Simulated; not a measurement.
## Cu3Pt: the effect of functional

Cu3Pt:

```xyz
4
Lattice="3.7588 0.0000 0.0000 0.0000 3.7588 0.0000 0.0000 0.0000 3.7588" Properties=species:S:1:pos:R:3 pbc="T T T"
Pt    0.0000    0.0000    0.0000
Cu    1.8794    1.8794    0.0000
Cu    1.8794    0.0000    1.8794
Cu    0.0000    1.8794    1.8794
```

The cell isn't the ideal one: volume scaled by 1.04.

Alike in all runs:

```yaml
Program: an electronic-structure code
Task: single point
Potentials_or_basis: built-in PAW
k_mesh: 7 × 7 × 7
Occupations: fermi-dirac, width 0.05 eV
Spin: no spin polarisation
```

```tsv
functional	cutoff	pressure (GPa)
LDA	420 eV (not typed: the program's choice for these potentials)	-17.4
PBEsol	420 eV (not typed: the program's choice for these potentials)	?
r2SCAN	500 eV (not typed: the program's choice for these potentials)	-9.6
```

What does the run with functional PBEsol give?

Pressure -12.0 GPa.

Caveats: the PAW data sets come from PBE, with cores solved anew for the run's functional, which leaves a small shift of forces and pressure.

Wall time of the runs with 4 atoms in the input: PBEsol single point, 4.2 s; LDA single point, 4.4 s; r2SCAN single point, 5.5 s. They ran on one thread of Intel Xeon at 2.3 GHz. Each time covers all that its run computed. The hosts were shared, so the times are rough. The program was a development build.
